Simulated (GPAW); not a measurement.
Runs of GPAW 26.7.0 on Ti. The structure is hexagonal, space group P6_3/mmc (No. 194). The conventional cell has a = 2.950 Å, b = 2.950 Å, c = 4.680 Å, α = 90.00°, β = 90.00°, γ = 120.00°. Around Ti (site symmetry -6m2) lie 12 Ti at 2.89 to 2.95 Å. 

```tsv
task	level	potentials or basis	cell	band path	band points	optimizer	fmax	max steps	gap on the mesh (eV)	pressure (GPa)	relaxed volume (Å³/atom)
band structure	LDA	the program's PAW data sets (release 1.2.1) made for this functional, pw	as given	GMKGALHA,LM,KH	60	-	-	-	-	-10.2	-
relaxation of cell and atoms	AM05+D4	PAW data sets generated in the run's folder for this functional, pw	relaxed	-	-	FIRE	0.02 eV/Å	100	none	-0.1	(a)
relaxation of cell and atoms	PW91	PAW data sets generated in the run's folder for this functional, pw	relaxed to 5 GPa	-	-	FIRE	0.01 eV/Å	100	none	5.0	-
relaxation of cell and atoms	r2SCAN+D3(BJ)	GPAW PAW data sets (gpaw-data 1.2.1), pw	relaxed	-	-	FIRE	0.05 eV/Å	60	none	-0.1	16.90
```

Alike in all rows: no spin polarisation; k mesh 7 × 7 × 4; cutoff (eV) 600; smearing fermi-dirac 0.05 eV.

Estimate the missing entries.

(a) 16.58.

Caveats: the real-space grid changes only in steps as the cell moves (some runs); pairwise dispersion overbinds metals, which lowers pressure and volume (some runs); the PAW data sets were made with another functional, which shifts forces and pressure a little (some runs).

A gap of «none» marks a metal or a gap under the smearing width.

Runs at the PBE level aren't shown here.

Wall time of the runs with 2 atoms in the input: LDA band structure, 29 s; AM05+D4 cell relaxation, 2.8 min; r2SCAN+D3(BJ) cell relaxation, 3.5 min; PW91 cell relaxation, 3.8 min. They ran on one thread of AMD EPYC 7R43 (Zen 3). The times give a sense of scale, and aren't a controlled comparison. The hosts were shared with other jobs.
